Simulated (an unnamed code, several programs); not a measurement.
A 4-atom cell of Ca2AsI started from a crystallographic database, relaxed with r2SCAN in the unnamed code (plane waves, PAW): it is trigonal, R-3m (No. 166); a = 4.383 Å, c = 22.372 Å in the conventional setting, 31.02 Å³ an atom. Ca has 3 As at 2.91 Å and 3 I at 3.41 Å; As has 6 Ca at 2.91 Å; I has 6 Ca at 3.41 Å. The cell was then scaled with its shape and fractional coordinates held, which makes it stiffer than a relaxed compression. (Simulation; spin polarisation is off.)

```tsv
V (Å³/atom)	E (meV/atom)
29.161	14.90
30.092	3.51
31.023	0.00
32.884	12.24
```

Question: Pass a cubic E = c₀ + c₁u + c₂u² + c₃u³, with u = V − 30.790 Å³, through these points.

Answer: c₀ = 0.20, c₁ = -1.791, c₂ = 4.073, c₃ = -0.2255 (meV and Å³).

Question: Where is the minimum, and what bulk modulus follows?

Answer: dE/du = 0 at u = +0.224, so V₀ = 31.01 Å³. B = V₀ d²E/dV² = 31.01 × (2c₂ + 6c₃u) = 31.01 × 7.844 = 243 meV/Å³, and 1 meV/Å³ is 0.16022 GPa: 39 GPa. A third-order Birch-Murnaghan fit to all five points gives 31.02 Å³ and 39 GPa.

Question: Predict the energy and the pressure at the withheld volume, 31.953 Å³.

Answer: With u = +1.163: E ≈ 3.27 meV and P = −dE/dV ≈ -1.08 GPa. The run gives 3.23 meV and, from its stress, -1.08 GPa.

Cost: 5 of the runs behind this (r2SCAN single point; inputs of 4 atoms) took 7.5 to 8.7 s of wall time each (median 8 s), on 2 threads of Arm Neoverse V2. Launch command: `dft run input.yaml --threads 2 --pin off --max-ram 2764MiB --backend cpu --events-out ev --progress --plain --runs-dir out`. The hosts were shared, so the times are rough. The unnamed code was a development build.
